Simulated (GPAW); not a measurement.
MgB2:

```
Mg B
1.0
     3.08500    0.00000    0.00000
    -1.54250    2.67169    0.00000
     0.00000    0.00000    3.52300
Mg B
1 2
Direct
  0.00000 0.00000 0.00000
  0.66667 0.33333 0.50000
  0.33333 0.66667 0.50000
```

- Program: GPAW 26.7.0
- Task: relaxation of cell and atoms
- Functional: BLYP
- Dispersion: D4
- Potentials or basis: PAW data sets generated in the run's folder for this functional
- Cutoff: 800 eV
- Basis: pw
- k mesh: 10 × 10 × 8
- Occupations: fermi-dirac, width 0.05 eV
- Spin: no spin polarisation

At the start: pressure -7.0 GPa; volume 9.68 Å³/atom.

Where does the relaxation end?

Over 7 steps the energy falls by 11.2 meV/atom and the volume is 9.19 Å³/atom (-5.1 %); space group P6/mmm (No. 191, to 0.05 Å).

The path:
```tsv
step	energy change (eV)	largest force (eV/Å)	pressure (GPa)	volume (Å³)
1	0.0000	0.0000	-7.04	29.04
2	-0.0071	0.0000	-6.23	28.86
3	-0.0306	0.0000	0.39	27.57
4	-0.0311	0.0000	0.13	27.61
5	-0.0330	0.0000	-0.53	27.68
6	-0.0336	0.0000	-0.40	27.62
7	-0.0337	0.0000	-0.09	27.56
```

Final structure:
```cif
data_structure
_symmetry_space_group_name_H-M 'P 1'
_symmetry_Int_Tables_number 1
_cell_length_a 3.0474
_cell_length_b 3.0474
_cell_length_c 3.4267
_cell_angle_alpha 90.000
_cell_angle_beta 90.000
_cell_angle_gamma 120.000
_cell_volume 27.56
loop_
_atom_site_label
_atom_site_type_symbol
_atom_site_fract_x
_atom_site_fract_y
_atom_site_fract_z
_atom_site_occupancy
Mg1 Mg 0.00000 0.00000 0.00000 1
B1 B 0.66667 0.33333 0.50000 1
B2 B 0.33333 0.66667 0.50000 1
```

Caveat: the real-space grid changes only in steps as the cell moves; pairwise dispersion overbinds metals, which lowers pressure and volume.

The BLYP+D4 cell relaxation behind this (3 atoms in its input) needed 2.4 min of wall time on one thread of Intel Xeon 6975P-C (Granite Rapids). The host was shared, so the time is rough.
